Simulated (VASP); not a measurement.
# ErH (Fm-3m) in VASP: equation of state, part 2 of 2

VASP 6.6.1. The steps go on from the part before.

**4. Equation of state, PBE, collinear spin, ferromagnetic start, 14.16 Å³/atom (volume scaled by 0.98)**

INCAR

```
PREC = Accurate
ENCUT = 520
EDIFF = 1E-7
ISMEAR = -1
SIGMA = 0.05
LREAL = False
LASPH = True
NELM = 120
ALGO = Normal
ISIF = 2
LWAVE = False
LCHARG = False
ISPIN = 2
MAGMOM = 3 0
LORBIT = 11
LMAXMIX = 6
GGA = PE
NBANDS = 22
```

KPOINTS

```
Automatic mesh
0
Gamma
  9 9 9
```

POSCAR

```
ErH
1.0
    0.0000000000      2.4195015208      2.4195015208
    2.4195015208      0.0000000000      2.4195015208
    2.4195015208      2.4195015208      0.0000000000
Er H
1 1
Direct
    0.0000000000      0.0000000000      0.0000000000
    0.5000000000      0.5000000000      0.5000000000
```

Potentials or basis: VASP PAW PBE potentials, release 64 (Er, H).

Launch:

```
cat potpaw_PBE.64/Er/POTCAR potpaw_PBE.64/H/POTCAR > POTCAR
mpirun -np 1 vasp_std > vasp.out
```

OUTCAR:

```text
PREC = Accurate
   ENCUT = 520
   EDIFF = 1E-7
   ISMEAR = -1
   LREAL = False
   LASPH = True
   NELM = 120
   ISIF = 2
   ISPIN = 2
   LORBIT = 11
   GGA = PE

 Found     35 irreducible k-points:

 Following reciprocal coordinates:
            Coordinates               Weight
  0.000000  0.000000  0.000000      1.000000
  0.111111  0.000000  0.000000      8.000000
  0.222222  0.000000  0.000000      8.000000
  0.333333  0.000000  0.000000      8.000000
  0.444444  0.000000  0.000000      8.000000
  0.111111  0.111111  0.000000      6.000000
   k-points           NKPTS =     35   k-points in BZ     NKDIM =     35   number of bands    NBANDS=     22
   number of dos      NEDOS =    301   number of ions     NIONS =      2
   total plane-waves  NPLWV =  21952
   dimension x,y,z NGX =    28 NGY =   28 NGZ =   28
   dimension x,y,z NGXF=    56 NGYF=   56 NGZF=   56
   ions per type =               1   1
   NGX,Y,Z   is equivalent  to a cutoff of  13.60, 13.60, 13.60 a.u.
   NGXF,Y,Z  is equivalent  to a cutoff of  27.21, 27.21, 27.21 a.u.
 SYSTEM =  unknown system
   PREC   = accura    normal or accurate (medium, high low for compatibility)
   ISTART =      0    job   : 0-new  1-cont  2-samecut
   ICHARG =      2    charge: 1-file 2-atom 10-const
   ISPIN  =      2    spin polarized calculation?
   LNONCOLLINEAR =      F non collinear calculations
   LSORBIT =      F    spin-orbit coupling
   LASPH  =      T    aspherical Exc in radial PAW
   ENCUT  =  520.0 eV  38.22 Ry    6.18 a.u.   6.36  6.36  6.36*2*pi/ulx,y,z
   NELM   =    120;   NELMIN=  2; NELMDL= -5     # of ELM steps
   EDIFF  = 0.1E-06   stopping-criterion for ELM
   LREAL  =      F    real-space projection
   EDIFFG = 0.1E-05   stopping-criterion for IOM
   NSW    =      0    number of steps for IOM
   IBRION =     -1    ionic relax: 0-MD 1-quasi-New 2-CG
   NFREE  =      0    steps in history (QN), initial steepest desc. (CG)
   ISIF   =      2    stress and relaxation
   ISYM   =      2    0-nonsym 1-usesym 2-fastsym
   POTIM  = 0.5000    time-step for ionic-motion
   TEBEG  =    0.0;   TEEND  =   0.0 temperature during run
   PSTRESS=    0.0 pullay stress
   NELECT =      23.0000    total number of electrons
   NUPDOWN=      -1.0000    fix difference up-down
   EMIN   =  10.00;   EMAX   =-10.00  energy-range for DOS
   EFERMI =   0.00;   METHOD = LEGACY
   ISMEAR =    -1;   SIGMA  =   0.05  broadening in eV -4-tet -1-fermi 0-gaus
   EFERMI_NEDOS =   21; number of points for ismear=-14 and -15
   IALGO  =     38    algorithm
   IMIX   =      4    mixing-type and parameters
     AMIX     =   0.40;   BMIX     =  1.00
     AMIX_MAG =   1.60;   BMIX_MAG =  1.00
  volume/ion in A,a.u.               =      14.16        95.58
  Fermi-wavevector in a.u.,A,eV,Ry     =   1.527267  2.886116 31.736181  2.332544
  Thomas-Fermi vector in A             =   2.635186
   LORBIT       =     11    0 simple, 1 ext, 2 COOP (PROOUT), +10 PAW based schemes
   GGA     = PE    functional components
   LHFCALC =     F    Hartree Fock is set to
   AEXX    =    0.0000 exact exchange contribution
   IVDW    =     0    specifies the selected vdW correction
   LEPSILON=     F    determine dielectric tensor
   LRPA    =     F    only Hartree local field effects (RPA)
 spin polarized calculation
  energy-cutoff  :      520.00
  volume of cell :       28.33
 maximum number of plane-waves:       775
 NGX is ok and might be reduce to    28
   NGX = 13   NGY = 13   NGZ = 13

 number of electron      23.0000008 magnetization       2.4434238

 Free energy of the ion-electron system (eV)
  ---------------------------------------------------
  ext. energy  EPLUGINS =         0.00000000
  ---------------------------------------------------
  free energy    TOTEN  =        -9.12396310 eV

  energy without entropy =       -9.04825384  energy(sigma->0) =       -9.08610847

 E-fermi :   3.2703     XC(G=0): -11.0718

 val. band max:        3.2639642900   @ k =   0.3333   0.2222   0.0000
 cond. band min:       3.2777991416   @ k =   0.3333   0.0000   0.0000
 fundamental gap:      0.0138348516
 Fermi energy:         3.2703183819

 spin component 1

 k-point     1 :       0.0000    0.0000    0.0000
  band No.  band energies     occupation
      1     -45.9962      1.00000
      2     -19.6875      1.00000
      3     -19.6875      1.00000
      4     -19.6875      1.00000
      5      -4.6607      1.00000
      6       0.3982      1.00000
[... 14 lines left out ...]
     21      15.5923      0.00000
     22      15.5923      0.00000

 k-point     2 :       0.1111    0.0000    0.0000
  band No.  band energies     occupation
      1     -45.9883      1.00000
      2     -19.8005      1.00000
      3     -19.7002      1.00000
      4     -19.7002      1.00000
      5      -4.3262      1.00000
      6       0.4074      1.00000
[... 14 lines left out ...]
     21      16.4512      0.00000
     22      16.8081      0.00000

 k-point     3 :       0.2222    0.0000    0.0000
  band No.  band energies     occupation
      1     -45.9683      1.00000
      2     -20.0750      1.00000
      3     -19.7321      1.00000
      4     -19.7321      1.00000
      5      -3.4248      1.00000
      6       0.4360      1.00000
[... 14 lines left out ...]
     21      18.5432      0.00000
     22      18.5432      0.00000
[... 26 lines left out ...]
 k-point     5 :       0.4444    0.0000    0.0000
  band No.  band energies     occupation
      1     -45.9305      1.00000
      2     -20.5522      1.00000
      3     -19.7912      1.00000
      4     -19.7912      1.00000
      5      -1.0729      1.00000
      6       0.5170      1.00000
[... 14 lines left out ...]
     21      17.9346      0.00000
     22      22.8170      0.00000

 k-point     6 :       0.1111    0.1111    0.0000
  band No.  band energies     occupation
      1     -45.9857      1.00000
      2     -19.7986      1.00000
      3     -19.7236      1.00000
      4     -19.7236      1.00000
      5      -4.2282      1.00000
      6       0.4104      1.00000
[... 14 lines left out ...]
     21      15.9706      0.00000
     22      18.2985      0.00000

 [... further k-points ...]

 spin component 2

 k-point     1 :       0.0000    0.0000    0.0000
  band No.  band energies     occupation
      1     -44.9192      1.00000
      2     -18.9150      1.00000
      3     -18.9150      1.00000
      4     -18.9150      1.00000
      5      -4.6215      1.00000
      6       2.7103      0.99999
[... 14 lines left out ...]
     21      15.7382      0.00000
     22      15.7382      0.00000

 k-point     2 :       0.1111    0.0000    0.0000
  band No.  band energies     occupation
      1     -44.9106      1.00000
      2     -19.0390      1.00000
      3     -18.9286      1.00000
      4     -18.9286      1.00000
      5      -4.2788      1.00000
      6       2.6798      0.99999
[... 14 lines left out ...]
     21      16.6057      0.00000
     22      16.9385      0.00000

 k-point     3 :       0.2222    0.0000    0.0000
  band No.  band energies     occupation
      1     -44.8886      1.00000
      2     -19.3387      1.00000
      3     -18.9629      1.00000
      4     -18.9629      1.00000
      5      -3.3588      1.00000
      6       2.6168      1.00000
[... 14 lines left out ...]
     21      18.7157      0.00000
     22      18.7157      0.00000
[... 26 lines left out ...]
 k-point     5 :       0.4444    0.0000    0.0000
  band No.  band energies     occupation
      1     -44.8471      1.00000
      2     -19.8558      1.00000
      3     -19.0265      1.00000
      4     -19.0264      1.00000
      5      -0.9139      1.00000
      6       1.1742      1.00000
[... 14 lines left out ...]
     21      18.0433      0.00000
     22      22.8859      0.00000

 k-point     6 :       0.1111    0.1111    0.0000
  band No.  band energies     occupation
      1     -44.9077      1.00000
      2     -19.0371      1.00000
      3     -18.9541      1.00000
      4     -18.9541      1.00000
      5      -4.1785      1.00000
      6       2.6810      0.99999
[... 14 lines left out ...]
     21      16.1240      0.00000
     22      18.4347      0.00000

 [... further k-points ...]

------------------------ aborting loop because EDIFF is reached ----------------------------------------

  FORCE on cell =-STRESS in cart. coord.  units (eV):
  Direction    XX          YY          ZZ          XY          YZ          ZX
  --------------------------------------------------------------------------------------
  -------------------------------------------------------------------------------------
  Total        0.5054196      0.5054196      0.5054196      0.0000000     -0.0000000     -0.0000000
  in kB       28.5861038     28.5861038     28.5861038      0.0000000     -0.0000000     -0.0000000
  external PRESSURE =      28.5861038 kB  Pullay stress =       0.0000000 kB

 VOLUME and BASIS-vectors are now :
 -----------------------------------------------------------------------------
  energy-cutoff  :      520.00
  volume of cell :       28.33
      direct lattice vectors                 reciprocal lattice vectors
     0.000000000  2.419501521  2.419501521    -0.206654138  0.206654138  0.206654138
     2.419501521  0.000000000  2.419501521     0.206654138 -0.206654138  0.206654138
     2.419501521  2.419501521  0.000000000     0.206654138  0.206654138 -0.206654138

 POSITION                                       TOTAL-FORCE (eV/Angst)
 -----------------------------------------------------------------------------------
      0.00000      0.00000      0.00000        -0.000000     -0.000000     -0.000000
      2.41950      2.41950      2.41950         0.000000      0.000000      0.000000
 -----------------------------------------------------------------------------------
    total drift:                               -0.000000     -0.000000     -0.000000

  FREE ENERGIE OF THE ION-ELECTRON SYSTEM (eV)
  ---------------------------------------------------
  free  energy   TOTEN  =        -9.1239631008 eV

  energy  without entropy=       -9.0482538377  energy(sigma->0) =       -9.08610847

 total charge

# of ion       s       p       d       f       tot
--------------------------------------------------
    1        2.104   5.767   0.515  11.327  19.713
    2        0.516   0.009   0.000   0.000   0.525
--------------------------------------------------
tot          2.621   5.775   0.515  11.327  20.238

 magnetization (x)

# of ion       s       p       d       f       tot
--------------------------------------------------
    1        0.002  -0.024   0.019   2.456   2.453
    2       -0.002   0.000   0.000   0.000  -0.002
--------------------------------------------------
tot         -0.000  -0.024   0.019   2.456   2.451
```

stdout:

```text
POSCAR found type information on POSCAR ErH
 POSCAR found :  2 types and       2 ions
 scaLAPACK will be used
 LDA part: xc-table for (Slater+PW92), standard interpolation
 POSCAR, INCAR and KPOINTS ok, starting setup
 FFT: planning ... GRIDC
 FFT: planning ... GRID_SOFT
 FFT: planning ... GRID
 WAVECAR not read
 entering main loop
```

Run time: 2.8 min. Hardware: 1 thread of AMD EPYC 7R13 (Zen 3), shared host; peak memory 0.18 GiB.

Results:

* Free energy: -9.1240 eV
* Pressure: 2.9 GPa
* Band gap on the k mesh: none (metal or under the smearing width)
* Net moment: 2.44 μB per cell
* Site moments: Er +2.45; H -0.00 μB
* Valence electrons inside the program's atomic spheres: Er 19.71; H 0.53

Caveat: the magnetic or orbital state may not be the lowest; spin-orbit coupling is left out, which moves the levels of the heavy elements; without U or exact exchange the f levels are misplaced, which can close gaps and shift moments and volumes.

**5. Equation of state, PBE, collinear spin, ferromagnetic start, 14.74 Å³/atom (volume scaled by 1.02)**

INCAR

```
PREC = Accurate ; ENCUT = 520
EDIFF = 1E-7 ; ISMEAR = -1
SIGMA = 0.05 ; LREAL = False
LASPH = True ; NELM = 150
ALGO = Normal ; ISIF = 2
LWAVE = False ; LCHARG = False
ISPIN = 2 ; MAGMOM = 3 0
LORBIT = 11 ; LMAXMIX = 6
GGA = PE ; NBANDS = 22
```

KPOINTS

```
regular mesh
0
Gamma
  9 9 9
```

POSCAR

```
ErH
1.0
    0.0000000000      2.4519819271      2.4519819271
    2.4519819271      0.0000000000      2.4519819271
    2.4519819271      2.4519819271      0.0000000000
Er H
1 1
Direct
    0.0000000000      0.0000000000      0.0000000000
    0.5000000000      0.5000000000      0.5000000000
```

Launch:

```
cat potpaw_PBE.64/Er/POTCAR potpaw_PBE.64/H/POTCAR > POTCAR
mpirun -np 1 vasp_std > vasp.out
```

Run time: 3.3 min. Hardware: 1 thread of AMD EPYC 7R13 (Zen 3), shared host; peak memory 0.18 GiB.

It converged, with:

| Quantity | Value |
| --- | --- |
| Free energy | -9.1377 eV |
| Pressure | 0.7 GPa |
| Band gap on the k mesh | none (metal or under the smearing width) |
| Net moment | 2.44 μB per cell |
| Site moments | Er +2.45; H -0.00 μB |
| Valence electrons inside the program's atomic spheres | Er 19.69; H 0.52 |

Caveat: the magnetic or orbital state may not be the lowest; spin-orbit coupling is left out, which moves the levels of the heavy elements; without U or exact exchange the f levels are misplaced, which can close gaps and shift moments and volumes.

**6. Equation of state, PBE, collinear spin, ferromagnetic start, 15.03 Å³/atom (volume scaled by 1.04)**

INCAR

```
SYSTEM = ErH
PREC = Accurate
ENCUT = 520
EDIFF = 1E-7
ISMEAR = -1
SIGMA = 0.05
LREAL = .False.
LASPH = .True.
NELM = 150
ALGO = Normal
ISIF = 2
LWAVE = .False.
LCHARG = .False.
ISPIN = 2
MAGMOM = 3 0
LORBIT = 11
LMAXMIX = 6
GGA = PE
NBANDS = 22
```

KPOINTS

```
Automatic mesh
0
Gamma
  9 9 9
  0 0 0
```

POSCAR

```
ErH
1.0
    0.0000000000      2.4679043338      2.4679043338
    2.4679043338      0.0000000000      2.4679043338
    2.4679043338      2.4679043338      0.0000000000
Er H
1 1
Direct
    0.0000000000      0.0000000000      0.0000000000
    0.5000000000      0.5000000000      0.5000000000
```

Potentials or basis: VASP PAW PBE potentials, release 64 (Er, H).

Launch:

```
cat potpaw_PBE.64/Er/POTCAR potpaw_PBE.64/H/POTCAR > POTCAR
mpirun -np 1 vasp_std > vasp.out
```

Wall time 3.2 min (1 thread of AMD EPYC 7R13 (Zen 3), shared host); peak memory 0.18 GiB.

The run converged. Its results:

```yaml
Free_energy: -9.1390 eV
Pressure: -0.2 GPa
Band_gap_on_the_k_mesh: none (metal or under the smearing width)
Net_moment: 2.44 μB per cell
Site_moments: Er +2.44; H -0.00 μB
Valence_electrons_inside_the_program's_atomic_spheres: Er 19.68; H 0.51
```

Caveat: the magnetic or orbital state may not be the lowest; spin-orbit coupling is left out, which moves the levels of the heavy elements; without U or exact exchange the f levels are misplaced, which can close gaps and shift moments and volumes.

**7. Equation of state, PBE, collinear spin, ferromagnetic start, 15.32 Å³/atom (volume scaled by 1.06)**

INCAR

```
SYSTEM = ErH
  PREC = Accurate
  ENCUT = 520
  EDIFF = 1E-7
  ISMEAR = -1
  SIGMA = 0.05
  LREAL = .False.
  LASPH = .True.
  NELM = 100
  ALGO = Normal
  ISIF = 2
  LWAVE = .False.
  LCHARG = .False.
  ISPIN = 2
  MAGMOM = 3 0
  LORBIT = 11
  LMAXMIX = 6
  GGA = PE
  NBANDS = 22
```

KPOINTS

```
regular mesh
0
Gamma
  9 9 9
  0 0 0
```

POSCAR

```
ErH
1.0
    0.0000000000      2.4836238935      2.4836238935
    2.4836238935      0.0000000000      2.4836238935
    2.4836238935      2.4836238935      0.0000000000
Er H
1 1
Direct
    0.0000000000      0.0000000000      0.0000000000
    0.5000000000      0.5000000000      0.5000000000
```

Launch:

```
cat potpaw_PBE.64/Er/POTCAR potpaw_PBE.64/H/POTCAR > POTCAR
mpirun -np 1 vasp_std > vasp.out
```

Run time: 2.3 min. Hardware: 1 thread of AMD EPYC 7R13 (Zen 3), shared host; peak memory 0.18 GiB.

The run converged. Its results:

```
Free energy                                           : -9.1370 eV
Pressure                                              : -1.1 GPa
Band gap on the k mesh                                : none (metal or under the smearing width)
Net moment                                            : 2.44 μB per cell
Site moments                                          : Er +2.44; H -0.00 μB
Valence electrons inside the program's atomic spheres : Er 19.68; H 0.51
```

Caveat: the magnetic or orbital state may not be the lowest; spin-orbit coupling is left out, which moves the levels of the heavy elements; without U or exact exchange the f levels are misplaced, which can close gaps and shift moments and volumes.

**8. Equation of state, PBE, collinear spin, ferromagnetic start**

Potentials or basis: VASP PAW PBE potentials, release 64 (Er, H).

No new run: the results of the series are fitted here.

Results:

```
Equilibrium volume                      : 14.99 Å³/atom
Bulk modulus                            : 48 GPa
Pressure derivative of the bulk modulus : 3.9
```

Energy against volume, from the lowest point:
| volume (Å³/atom) | energy (meV/atom) |
| --- | --- |
| 13.586 | 23.17 |
| 13.875 | 14.14 |
| 14.164 | 7.52 |
| 14.453 | 3.08 |
| 14.742 | 0.64 |
| 15.031 | 0.00 |
| 15.320 | 1.00 |

Caveat: the magnetic or orbital state may not be the lowest; spin-orbit coupling is left out, which moves the levels of the heavy elements; without U or exact exchange the f levels are misplaced, which can close gaps and shift moments and volumes.
